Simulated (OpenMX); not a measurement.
## AlCu under changes of volume

One of the cells (13.638 Å³/atom); the others are scaled copies at fixed shape and fractional positions:

```
Cu Al
1.0
     4.05572    0.00000    0.00000
     2.01030    5.98666    0.00000
     2.02130    2.08932    5.61687
Cu Al
5 5
Direct
  0.10905 0.22745 0.55437
  0.89095 0.77255 0.44563
  0.26030 0.75849 0.72417
  0.73970 0.24151 0.27583
  0.00000 0.00000 0.00000
  0.37683 0.00623 0.23941
  0.62317 0.99377 0.76059
  0.15485 0.53952 0.15042
  0.84515 0.46048 0.84958
  0.50000 0.50000 0.50000
```

The cell comes from a database or a generator and needn't be the stable form of this composition.

| Item | Value |
| --- | --- |
| Program | OpenMX 3.8.5 |
| Functional | LDA |
| Potentials or basis | OpenMX 2013 LDA set, Cu6.0H-s3p2d2, Al7.0-s2p2d1, fixed grid of 50 × 75 × 75 points |
| k mesh | 7 × 5 × 5 |
| Occupations | fermi-dirac, width 0.05 eV |
| Spin | no spin polarisation |

```csv
volume (Å³/atom),energy over the lowest point (meV/atom),largest force (eV/Å)
12.820,?,?
13.092,0.45,0.160
13.365,0.00,0.205
13.638,4.01,0.193
13.911,11.95,0.136
14.183,23.31,0.166
```

What does the run at 12.820 Å³/atom give?

Energy over the lowest point 5.85 meV/atom; largest force 0.211 eV/Å.

Worked out: A Birch-Murnaghan fit of order 3 (a polynomial in V^(-2/3)) to the other rows has its minimum at 13.25 Å³/atom with B0 = V·E''(V) = 134 GPa and B' = 5.1 at fixed shape and positions, which overstates the stiffness. It gives 5.92 meV/atom at 12.820 Å³/atom, against the run's 5.85.

Energies are extrapolated to zero smearing.

Caveats: the basis of atomic orbitals isn't converged, which shifts pressures, moduli and gaps.

Time and hardware: 6 timed runs behind this (LDA single point; inputs of 10 atoms) took 6.1 to 7.3 min of wall time each (median 6.5 min), on one thread of Arm Neoverse V2. Launch command: `openmx AlCu.dat -nt 1 > AlCu.std`. The hosts were shared with other jobs, which can slow a run.
